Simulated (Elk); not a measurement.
**Core levels of Sr**

```xyz
2
Lattice="-3.7064 3.7064 2.0209 3.7064 -3.7064 2.0209 3.7064 3.7064 -2.0209" Properties=species:S:1:pos:R:3 pbc="T T T"
Sr    0.0000    3.7064    1.0104
Sr    0.0000    0.0000    0.0000
```

Atom numbers follow the list: Sr1, Sr2.

Structure from Materials Project entry mp-10617 (possibly hypothetical), not relaxed further.

The calculation used Elk 11.2.3 with local patches, DFT, PBE, all-electron APW+lo, Dirac cores, scalar-relativistic bands.

Settings: a Γ-centred 9×9×9 k mesh, Fermi–Dirac smearing of 0.0272 eV, R·Kmax = 8 on the mean sphere radius, lmax = 10, no spin polarisation; local orbitals for empty d or f shells were added to the species files; no run of a second program bears this one out, and levels, gaps and moments can depend on Elk's basis and start.

Levels are Kohn–Sham eigenvalues in eV below the Fermi level. Cores are solved by the Dirac equation on point nuclei, without Breit or QED terms; the bands are scalar-relativistic. These are initial-state values: measured binding energies are usually larger (except deep s levels of the heaviest atoms), while splittings and shifts carry over better.

Task: List the core levels of Sr1.

Result: 1s 15926.9, 2s 2152.6, 2p1/2 1958.52, 2p3/2 1890.11, 3s 329.34, 3p1/2 258.88, 3p3/2 248.39, 3d3/2 124.75, 3d5/2 122.92.

Task: What are the spin–orbit splittings of the core shells of Sr1?

Result: 2p 68.4 eV, 3p 10.5 eV, 3d 1.8 eV.

The Elk run behind this (2 atoms in its input) took 3.2 min of wall time on one thread of Arm Neoverse V2. Command: `OMP_NUM_THREADS=1 elk`. The host was shared, so the time is rough.
